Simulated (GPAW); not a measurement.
Runs of GPAW 26.7.0 on GaAs. The structure is hexagonal, space group P6_3mc (No. 186). The conventional cell has a = 3.994 Å, b = 3.994 Å, c = 6.586 Å, α = 90.00°, β = 90.00°, γ = 120.00°. As (site symmetry 3m) is surrounded by 4 Ga at 2.45 to 2.46 Å. Ga (site symmetry 3m) is surrounded by 4 As at 2.45 to 2.46 Å. Measurements of this composition are mostly on another form, of space group No. 216.

```csv
task,level,potentials or basis,spin,cell,k mesh,cutoff (eV),maxiter,optimizer,fmax,max steps,target pressure,grid spacing,gap on the mesh (eV),pressure (GPa),largest force (eV/Å)
relaxation of cell and atoms,PBE+D4,"GPAW PAW data sets (gpaw-data 1.2.1), pw",off,relaxed to 1 GPa,6 × 6 × 3,600,150,BFGS,0.02 eV/Å,100,1 GPa,-,0.54,0.9,0.01
band structure,LDA,"PAW data sets generated in the run's folder for this functional, pw",off,as given,6 × 6 × 3,600,150,-,-,-,-,-,0.31,-1.4,0.01
band structure,PBE,"GPAW PAW data sets (gpaw-data 1.2.1), fd",off,as given,6 × 6 × 3,-,150,-,-,-,-,0.16 Å,0.54,-,0.03
band structure,mBEEF,"GPAW PAW data sets (gpaw-data 1.2.1), pw","SOC, no magnetisation",as given,6 × 6 × 3,600,150,-,-,-,-,-,0.81,0.8,0.01
relaxation of cell and atoms,revTPSS,"GPAW PAW data sets (gpaw-data 1.2.1), pw",off,relaxed to 2 GPa,6 × 6 × 3,600,150,LBFGS,0.05 eV/Å,60,2 GPa,-,(b),2.0,0.02
single point,LDA,"the program's PAW data sets (release 1.2.1) made for this functional, pw",off,as given,6 × 6 × 4,450,80,-,-,-,-,-,0.31,-1.4,0.01
relaxation of cell and atoms,RPBE,"the program's PAW data sets (release 1.2.1) made for this functional, pw",off,relaxed to 1 GPa,6 × 6 × 3,600,150,BFGS,0.05 eV/Å,40,1 GPa,-,0.16,1.0,0.03
band structure,TPSS,"GPAW PAW data sets (gpaw-data 1.2.1), pw","SOC, no magnetisation",as given,6 × 6 × 3,600,150,-,-,-,-,-,(a),2.8,0.02
relaxation of cell and atoms,PBEsol+D4,"PAW data sets generated in the run's folder for this functional, pw",off,relaxed to 20 GPa,6 × 6 × 3,600,150,BFGS,0.01 eV/Å,60,20 GPa,-,0.99,20.0,-
band structure,PW91,"PAW data sets generated in the run's folder for this functional, pw","SOC, no magnetisation",as given,6 × 6 × 3,600,150,-,-,-,-,-,(c),3.5,0.02
```

Alike in all rows: smearing fermi-dirac 0.05 eV.

**Question.** Estimate the missing entries.

**Answer.** (a) 0.56; (b) 0.77; (c) 0.36.

Caveats: the real-space grid changes only in steps as the cell moves (some runs); spin-orbit coupling was added after a scalar SCF, so levels and gaps hold it while energy, forces, pressure and moments don't (some runs); this program's spin-orbit splittings come out too wide for heavy elements (some runs); the PAW data sets were made with another functional, which shifts forces and pressure a little (some runs); an odd mesh through Γ misses points on the zone boundary, where band edges often lie (some runs); the real-space grid adds noise to forces (some runs); the cutoff is short for stress and forces, so pressures can be off by a GPa or more (some runs).

A k mesh can miss the band edges, and rows without SOC leave out spin-orbit coupling on As, Ga.

Time and hardware: 10 timed runs behind this (inputs of 4 atoms) took 14 s to 5.3 min of wall time each (median 1.8 min), on one thread of Arm Neoverse V1 or Intel Xeon Platinum 8581C (Emerald Rapids). Of these: LDA single point, 14 s; LDA band structure, 45 s; PW91 band structure, 70 s; PBEsol+D4 cell relaxation, 2.4 min; mBEEF band structure, 3.8 min; PBE band structure, 5.3 min. The times give a sense of scale, and aren't a controlled comparison. The hosts were shared, so the times are rough.
